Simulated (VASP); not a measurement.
Input of a VASP 6.6.1 run:

INCAR

```
ALGO     = Fast           # electronic algorithm
EDIFF    = 1E-6           # SCF threshold, eV
EDIFFG   = -0.005         # ionic threshold
ENCUT    = 600            # plane-wave cutoff, eV
GGA      = PE             # functional
IBRION   = 2              # ionic algorithm
ISIF     = 3              # what is computed and relaxed
ISMEAR   = 0              # smearing method
IVDW     = 12             # dispersion correction
LASPH    = True           # aspherical terms in the spheres
LCHARG   = False          # write CHGCAR
LREAL    = False          # projectors in reciprocal space
LWAVE    = False          # write WAVECAR
NELM     = 60             # most SCF steps
NSW      = 70             # ionic steps
PREC     = Accurate       # precision mode
SIGMA    = 0.1            # smearing width, eV
```

File KPOINTS:

```
k-points
0
Gamma
  16 16 16
```

POSCAR

```
NbH2
1.0
    0.0000000000      2.2799277583      2.2799277583
    2.2799277583      0.0000000000      2.2799277583
    2.2799277583      2.2799277583      0.0000000000
Nb H
1 2
Direct
    0.0000000000      0.0000000000      0.0000000000
    0.2500000000      0.2500000000      0.2500000000
    0.7500000000      0.7500000000      0.7500000000
```

Potentials or basis: VASP PAW PBE potentials, release 64 (Nb_sv, H).

Run with:

```console
$ cat potpaw_PBE.64/Nb_sv/POTCAR potpaw_PBE.64/H/POTCAR > POTCAR
$ mpirun -np 1 vasp_std > vasp.out
```

Q: Estimate the relaxed cell.

A: a = 3.184 Å, b = 3.184 Å, c = 3.184 Å, α = 60.00°, β = 60.00°, γ = 60.00°.

Q: What does it give for the space group after relaxing (to 0.05 Å)?

A: Fm-3m (No. 225).

Q: What does it give for the dispersion energy per atom?

A: -0.317 eV.

The path:
```csv
step,energy change (eV),largest force (eV/Å),pressure (GPa),volume (Å³)
1,0.0000,0.0000,-6.82,23.70
2,-0.0177,0.0000,2.16,22.57
3,-0.0194,0.0000,-0.10,22.82
```

Caveat: pairwise dispersion overbinds metals, which lowers pressure and volume.

The PBE+D3(BJ) cell relaxation behind this (3 atoms in its input) took 2 min of wall time on one MPI rank of Intel Xeon 6975P-C (Granite Rapids). The host was shared, so the time is rough.
